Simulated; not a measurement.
**YS: energy and pressure over a range of volumes**

One table from this session's results is given with a row withheld; the runs are named, their logs left out.

Program: an electronic-structure code. Level of theory: DFT LDA, scalar-relativistic. These are calculated values, not measurements.

## The structure to begin with

It takes space group Fm-3m (No. 225, cubic). Conventional cell: a = 5.525 Å, b = 5.525 Å, c = 5.525 Å, α = 90.00°, β = 90.00°, γ = 90.00°. Y (site symmetry m-3m) is surrounded by 6 S at 2.76 Å. S (site symmetry m-3m) has 6 Y at 2.76 Å as nearest neighbours.

Structure file:

```cif
data_structure
_symmetry_space_group_name_H-M 'P 1'
_symmetry_Int_Tables_number 1
_cell_length_a 3.9068
_cell_length_b 3.9068
_cell_length_c 3.9068
_cell_angle_alpha 60.000
_cell_angle_beta 60.000
_cell_angle_gamma 60.000
_cell_volume 42.16
loop_
_atom_site_label
_atom_site_type_symbol
_atom_site_fract_x
_atom_site_fract_y
_atom_site_fract_z
_atom_site_occupancy
Y1 Y 0.50000 0.50000 0.50000 1
S1 S 0.00000 0.00000 0.00000 1
```

Structure from a Materials Project entry, not relaxed further.

Atoms are numbered in the order of the input: Y1, S2.

The first run:

Input file input.yaml:

```yaml
crystal:
  lattice:
    - [0.0, 2.7156649512, 2.7156649512]
    - [2.7156649512, 0.0, 2.7156649512]
    - [2.7156649512, 2.7156649512, 0.0]
  atoms:
    - { symbol: "Y", position: [0.5, 0.5, 0.5] }
    - { symbol: S, position: [0.0, 0.0, 0.0] }
kpoints:
  mp_grid: { grid: [10, 10, 10] }
scf:
  occupations: { method: fermi_dirac, width: 0.03 }
hamiltonian:
  xc: lda
  pseudopotentials: { kind: all_electron, lapw: { basis_error: 0.00025 } }
output:
  forces: true
  stress: true
  eigenvalues: true
```

Steps of the session up to this table: Volume × 0.95, LAPW; Volume × 0.95, PAW; Volume × 0.95, crystal datasets; Volume × 0.975, LAPW; Volume × 0.975, PAW; Volume × 1.025, LAPW; Volume × 1.025, PAW; Volume × 1.05, LAPW; Volume × 1.05, PAW; Volume × 1.05, crystal datasets.

One of the session's tables, all rows but one given; the rest of the session is left out.

It belongs to the step «The equation of state». 

| method | volume (Å³/atom) | pressure (GPa) |
| --- | --- | --- |
| LAPW | 20.028 | -0.83 |
| LAPW | 20.555 | ? |
| LAPW | 21.082 | -5.71 |
| LAPW | 21.609 | -7.68 |
| LAPW | 22.136 | -9.39 |
| PAW | 20.028 | -0.84 |
| PAW | 20.555 | -3.46 |
| PAW | 21.082 | -5.73 |
| PAW | 21.609 | -7.69 |
| PAW | 22.136 | -9.40 |
| crystal datasets | 20.028 | -0.83 |
| crystal datasets | 21.082 | -5.71 |
| crystal datasets | 22.136 | -9.39 |

Q: Estimate the row for LAPW, 20.555 from the others.

The run gave: pressure (GPa): -3.44. In the column «pressure (GPa)» it lies between PAW, 20.555 (-3.46) and PAW, 20.028 (-0.84).

Caveats from the session: Warnings in the runs' records: gradients without spin orbit, crystal datasets made.

Time and hardware: 13 timed runs behind this (inputs of 2 atoms) took 2.8 to 15 s of wall time each (median 9 s), on one thread (processor not recorded). The program was a development build.
